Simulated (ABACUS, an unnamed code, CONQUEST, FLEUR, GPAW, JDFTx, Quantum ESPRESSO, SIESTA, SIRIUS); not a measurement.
VClO: programs and potentials compared

```xyz
6
Lattice="3.3000 0.0000 0.0000 0.0000 3.7800 0.0000 0.0000 0.0000 7.9100" Properties=species:S:1:pos:R:3 pbc="T T T"
V     1.6500    0.0000    7.0019
V     0.0000    1.8900    0.9081
Cl    0.0000    0.0000    5.3163
Cl    1.6500    1.8900    2.5937
O     0.0000    0.0000    0.3623
O     1.6500    1.8900    7.5477
```

Alike in all runs: task single point; functional PBEsol; k mesh 8 × 7 × 4; occupations fermi-dirac, width 0.05 eV; collinear spin, ferromagnetic start; no spin-orbit coupling. Pressure is positive in compression and, in plane waves, holds the error of the finite cutoff.

| program and potentials | plane-wave cutoff (eV) | notes | pressure (GPa) | net moment per atom (μB) | largest force (eV/Å) |
| --- | --- | --- | --- | --- | --- |
| unnamed code, all-electron LAPW, scalar-relativistic | - | - | -2.79 | 0.67 | 0.287 |
| CONQUEST, PseudoDojo NC PBEsol, DZP, grid cutoff 150 Ha | - | atomic basis | -1.89 | 0.67 | 0.259 |
| GPAW, PAW data sets generated for this functional | 800 | - | -1.66 | 0.67 | 0.215 |
| JDFTx, PseudoDojo-SR-PBEsol-0.4.1-standard with smoothed tails | 1143 | - | -2.93 | 0.67 | 0.307 |
| SIRIUS, PseudoDojo 0.4.1 PBEsol standard (scalar relativistic) | 1152 | - | -2.93 | 0.67 | 0.307 |
| ABACUS, PseudoDojo NC SR 0.4.1 PBEsol standard, plane waves | 1143 | - | -2.94 | 0.67 | 0.305 |
| FLEUR, all-electron, FLAPW | - | - | - | 0.67 | 0.292 |
| Quantum ESPRESSO, GBRV 1.5 PBEsol | 612 | - | -2.78 | 0.67 | 0.285 |
| SIESTA, files PseudoDojo sr-pbesol-0.4.1-standard, DZP (energy shift 0.003 Ry; two zetas on semicore shells) | - | atomic basis | -1.33 | 0.67 | 0.189 |

Force on atom 1 (V), eV/Å:

```
                                                                                      program and potentials      x      y      z
                                                             unnamed, all-electron LAPW, scalar-relativistic  0.000  0.000  0.287
                                                     CONQUEST, PseudoDojo NC PBEsol, DZP, grid cutoff 150 Ha  0.000  0.000  0.259
                                                           GPAW, PAW data sets generated for this functional  0.000  0.000  0.177
                                              JDFTx, PseudoDojo-SR-PBEsol-0.4.1-standard with smoothed tails  0.000  0.000  0.307
                                              SIRIUS, PseudoDojo 0.4.1 PBEsol standard (scalar relativistic)  0.000  0.000  0.307
                                                 ABACUS, PseudoDojo NC SR 0.4.1 PBEsol standard, plane waves  0.000  0.000  0.305
                                                                                  FLEUR, all-electron, FLAPW  0.000  0.000  0.292
                                                                           Quantum ESPRESSO, GBRV 1.5 PBEsol  0.000  0.000  0.285
SIESTA, files PseudoDojo sr-pbesol-0.4.1-standard, DZP (energy shift 0.003 Ry; two zetas on semicore shells)  0.000  0.000  0.189
```

The pressure spans -2.94 (ABACUS, PseudoDojo NC SR 0.4.1 PBEsol standard, plane waves) to -1.33 GPa (SIESTA, files PseudoDojo sr-pbesol-0.4.1-standard, DZP (energy shift 0.003 Ry; two zetas on semicore shells)), with all-electron results at -2.79. All agree on the net moment per atom. The state is the one that the start led to, which needn't be the lowest. Rows in atomic bases carry the error of their basis and grid, which can be large.

Differences between rows come from potentials, basis sets and numerical settings, since the functional is the same but for its coding. Runs on potential files found faulty are left out.

Timing: PBEsol single point in the unnamed code (6 atoms), 99 s on 4 threads. The hosts were shared with other jobs. The unnamed code was a development build. Quantum ESPRESSO was version 7.5.
